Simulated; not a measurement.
VClO:

```
V Cl O
1.0
     3.30000    0.00000    0.00000
     0.00000    3.78000    0.00000
     0.00000    0.00000    7.91000
V Cl O
2 2 2
Direct
  0.50000 0.00000 0.88520
  0.00000 0.50000 0.11480
  0.00000 0.00000 0.67210
  0.50000 0.50000 0.32790
  0.00000 0.00000 0.04580
  0.50000 0.50000 0.95420
```

Base run:

| Item | Value |
| --- | --- |
| Program | unnamed code |
| Functional | PBEsol |
| Potentials or basis | built-in PAW |
| Cutoff | 420 eV (not typed: the program's choice for these potentials) |
| k mesh | 7 × 6 × 3 |
| Occupations | fermi-dirac, width 0.05 eV |
| Spin | collinear spin, ferromagnetic start |
| Starting moments | [1.0, 1.0, 0.0, 0.0, 0.0, 0.0] μB |
| Fixed moment | 2 μB |

Its results: pressure -4.4 GPa; site moments V +0.74; Cl +0.01; O +0.00 μB; largest force 0.509 eV/Å.

Question: The run is repeated on the same cell with these changes: fixed moment from 2 μB to 4 μB; moments at the start from [1.0, 1.0, 0.0, 0.0, 0.0, 0.0] to [2.0, 2.0, 0.0, 0.0, 0.0, 0.0]. What comes out?

Answer: Pressure -2.8 GPa; site moments V +1.50; Cl -0.01; O -0.02 μB; largest force 0.332 eV/Å.

Caveats: the total moment is fixed, so each spin has its own Fermi level; the PAW data sets come from PBE, with cores solved anew for the run's functional, which leaves a small shift of forces and pressure; the thresholds are loose for stress.

Two timed runs behind this (PBEsol single point; inputs of 6 atoms) took 13 s of wall time each, on 2 threads of Arm Neoverse V1. Launch command: `dft run input.yaml --threads 2 --pin off --max-ram 5632MiB --backend cpu --events-out ev --progress --plain --runs-dir out`. The hosts were shared, and the program was a development build.
